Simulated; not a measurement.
## GaN at 5 GPa: from Born charge to LO–TO splitting and polaron coupling

Theory: DFT PBEsol, scalar-relativistic, plane waves, PAW. Plane waves to 420 eV; Γ-centred k mesh 10×10×10; fixed occupations. No spin polarisation. Phonons by linear response, acoustic sum rule imposed.

The cell, relaxed at 5 GPa:
```xyz
2
Lattice="0.0000 2.2303 2.2303 2.2303 0.0000 2.2303 2.2303 2.2303 0.0000" Properties=species:S:1:pos:R:3 pbc="T T T"
Ga    0.0000    0.0000    0.0000
N     3.3454    3.3454    3.3454
```

Other phases may be more stable at this pressure. The run warned that the force constants aren't converged on this k mesh, so the frequencies and all that is formed from them are rough.

Linear response gives ν_TO = 557.4 cm⁻¹, Born charges ±2.645 e (positive on Ga) and ε∞ = 5.862. The primitive cell holds 22.188 Å³, and the masses are 69.723 and 14.007 amu.

Problem. Find ν_LO and the static dielectric constant.

Solution. The long-wave field adds a restoring force: ω_LO² − ω_TO² = Z*²e²/(ε_vac ε∞ μV). In these units ν_LO² − ν_TO² = 4.92064×10⁷ Z*²/(μ V ε∞) cm⁻², with μ = m₁m₂/(m₁ + m₂) = 11.664 amu: 226974 cm⁻². So ν_LO = √(557.4² + 226974) = 733.3 cm⁻¹, and the run gives 733.3. Lyddane–Sachs–Teller then gives ε0 = ε∞ (ν_LO/ν_TO)² = 10.14, against 10.15 in the run (it forms both from the same three quantities, so the match checks the arithmetic only). Between ν_TO and ν_LO the dielectric function is negative and an undamped crystal reflects fully: a reststrahlen band from 13.6 to 17.9 μm.

Problem. What do the Clausius–Mossotti polarisability and the Szigeti charge come to?

Solution. With the Lorentz local field, α = (3V/4π)(ε∞ − 1)/(ε∞ + 2) = 3.28 Å³ for the pair, and e_S = 3Z*/(ε∞ + 2) = 1.01 e. The Born charge includes the electrons' response to the dipole's own local field, and e_S takes that enhancement out. The Lorentz field assumes point-like polarisable ions, a poor picture once ε∞ is this large, since the electron clouds then overlap or are shared, so both numbers are formal here.

Problem. How strongly does a slow electron couple to the LO mode?

Solution. For one isotropic parabolic band, Fröhlich's constant is α_F = (1/ε∞ − 1/ε0) √(m* Ry/ħω_LO), with Ry = 13.606 eV, ħω_LO = 90.9 meV and m* in free-electron masses: α_F = 0.0720 × 12.23 × √m* = 0.88 √m*. The band mass isn't part of this run; for m* = 0.1, 0.3 and 1 it gives 0.28, 0.48, 0.88. In weak coupling the polaron lies α_F ħω_LO below the band edge (44 meV at m* = 0.3) with a mass m*(1 + α_F/6); past α_F of about 5 or 6 that expansion fails. A semilocal functional's ε∞ tends to be too large, which taken alone lowers α_F.

This zinc-blende form isn't the usual stable structure of the compound at low pressure.

Cost: 1 run of about 0.8 core-minutes, on Intel Xeon Platinum 8488C (Sapphire Rapids) (shared hosts).